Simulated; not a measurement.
Input and command of a plane-wave DFT calculation:

```yaml
crystal:
  lattice:
    - [0.0, 6.569588911, -6.569588911]
    - [6.569588911, 6.569588911, 0.0]
    - [6.569588911, 0.0, -6.569588911]
  atoms:
    - { symbol: Si, position: [0.5833333333, 0.25, 0.5833333333] }
    - { symbol: Si, position: [0.5839378374, 0.5826018672, 0.5839378374] }
    - { symbol: Si, position: [0.5839378374, 0.9161891247, 0.5839378374] }
    - { symbol: Si, position: [0.249522458, 0.250604504, 0.5839378374] }
    - { symbol: Si, position: [0.249522458, 0.5826018672, 0.5839378374] }
    - { symbol: Si, position: [0.2503984798, 0.9170651465, 0.582137894] }
    - { symbol: Si, position: [0.9159352006, 0.250604504, 0.5839378374] }
    - { symbol: Si, position: [0.9226770519, 0.5893437186, 0.5653021776] }
    - { symbol: Si, position: [0.9159352006, 0.9161891247, 0.5839378374] }
    - { symbol: Si, position: [0.5839378374, 0.250604504, 0.249522458] }
    - { symbol: Si, position: [0.5839378374, 0.5826018672, 0.249522458] }
    - { symbol: Si, position: [0.582137894, 0.9170651465, 0.2503984798] }
    - { symbol: Si, position: [0.2503984798, 0.2488045606, 0.2503984798] }
    - { symbol: Si, position: [0.2512493561, 0.5820839772, 0.2512493561] }
    - { symbol: Si, position: [0.2503984798, 0.9170651465, 0.2503984798] }
    - { symbol: Si, position: [0.9159352006, 0.250604504, 0.249522458] }
    - { symbol: Si, position: [0.9154173106, 0.5820839772, 0.2512493561] }
    - { symbol: Si, position: [0.9154173106, 0.9179160228, 0.2512493561] }
    - { symbol: Si, position: [0.5839378374, 0.250604504, 0.9159352006] }
    - { symbol: Si, position: [0.5653021776, 0.5893437186, 0.9226770519] }
    - { symbol: Si, position: [0.5839378374, 0.9161891247, 0.9159352006] }
    - { symbol: Si, position: [0.249522458, 0.250604504, 0.9159352006] }
    - { symbol: Si, position: [0.2512493561, 0.5820839772, 0.9154173106] }
    - { symbol: Si, position: [0.2512493561, 0.9179160228, 0.9154173106] }
    - { symbol: Si, position: [0.9226770519, 0.2319688442, 0.9226770519] }
    - { symbol: Si, position: [0.9226770519, 0.5893437186, 0.9226770519] }
    - { symbol: Si, position: [0.9154173106, 0.9179160228, 0.9154173106] }
    - { symbol: C, position: [0.6666477761, 0.3333144428, 0.3333900049] }
    - { symbol: C, position: [0.6665291636, 0.6668465174, 0.3333121595] }
    - { symbol: C, position: [0.6665291636, 0.9999788261, 0.3333121595] }
    - { symbol: C, position: [0.3333121595, 0.3331958303, 0.3333121595] }
    - { symbol: C, position: [0.3333121595, 0.6668465174, 0.3333121595] }
    - { symbol: C, position: [0.3333333333, 0.0, 0.3333333333] }
    - { symbol: C, position: [1.0001798508, 0.3331958303, 0.3333121595] }
    - { symbol: C, position: [1.0022793126, 0.6689459792, 0.3264953957] }
    - { symbol: C, position: [1.0001798508, -2.11739e-05, 0.3333121595] }
    - { symbol: C, position: [0.6682735142, 0.3349401809, -0.0016068476] }
    - { symbol: C, position: [0.6682735142, 0.6650598191, -0.0016068476] }
    - { symbol: C, position: [0.6665291636, -2.11739e-05, 0.0001798508] }
    - { symbol: C, position: [0.3333121595, 0.3331958303, 0.0001798508] }
    - { symbol: C, position: [0.3264953957, 0.6689459792, 0.0022793126] }
    - { symbol: C, position: [0.3333121595, -2.11739e-05, 0.0001798508] }
    - { symbol: C, position: [0.9983931524, 0.3349401809, -0.0016068476] }
    - { symbol: C, position: [1.0022793126, 0.6689459792, 0.0022793126] }
    - { symbol: C, position: [1.0022793126, -0.0068379377, 0.0022793126] }
    - { symbol: C, position: [0.6666477761, 0.3333144428, 0.6666477761] }
    - { symbol: C, position: [0.6682735142, 0.6650598191, 0.6682735142] }
    - { symbol: C, position: [0.6666477761, 5.66716e-05, 0.6666477761] }
    - { symbol: C, position: [0.3333900049, 0.3333144428, 0.6666477761] }
    - { symbol: C, position: [0.3333121595, 0.6668465174, 0.6665291636] }
    - { symbol: C, position: [0.3333121595, -2.11739e-05, 0.6665291636] }
    - { symbol: C, position: [0.9983931524, 0.3349401809, 0.6682735142] }
    - { symbol: C, position: [0.9983931524, 0.6650598191, 0.6682735142] }
    - { symbol: C, position: [1.0001798508, -2.11739e-05, 0.6665291636] }
    - { symbol: Li, position: [0.8333333333, 0.5, 0.8333333333] }
  host:
    lattice:
      - [0.0, 2.1898629703, 2.1898629703]
      - [2.1898629703, 0.0, 2.1898629703]
      - [2.1898629703, 2.1898629703, 0.0]
    atoms:
      - { symbol: Si, position: [0.25, 0.25, 0.25] }
      - { symbol: C, position: [0.0, 0.0, 0.0] }
total_charge: 1
basis:
  ecutwfc: 420
  xc_grid: 2
kpoints:
  mp_grid: { grid: [1, 1, 1], shift: [0.0, 0.0, 0.0] }
hamiltonian:
  xc: pbe
scf:
  occupations: { method: gaussian, width: 0.01 }
output:
  forces: true
  stress: false
  eigenvalues: true
  charged_corrections:
    defect_position: [0.83333333, 0.5, 0.83333333]
    epsilon: [[10.3878, 0.0, 0.0], [0.0, 10.3878, 0.0], [0.0, 0.0, 10.3878]]
relax:
  adjacent_minimum: "off"
  f_tol: 0.025
  max_steps: 45
```

```bash
dft run input.yaml --threads 4 --pin off --max-ram 8192MiB --backend cpu --events-out ev --progress --plain --runs-dir out
```

Processor: Arm Neoverse V2, 4 threads, on a host shared with other jobs.

Estimate time, memory and problem size.

About 8.5 s on 4 threads of Arm Neoverse V2, with other jobs on the host, peak memory 0.65 GiB. It solves 164 bands at 1 k points (the mesh reduced by the symmetry that the task leaves, which can be less than the crystal's) with about 11017 plane waves, in 20 SCF iterations over 4 ionic steps.
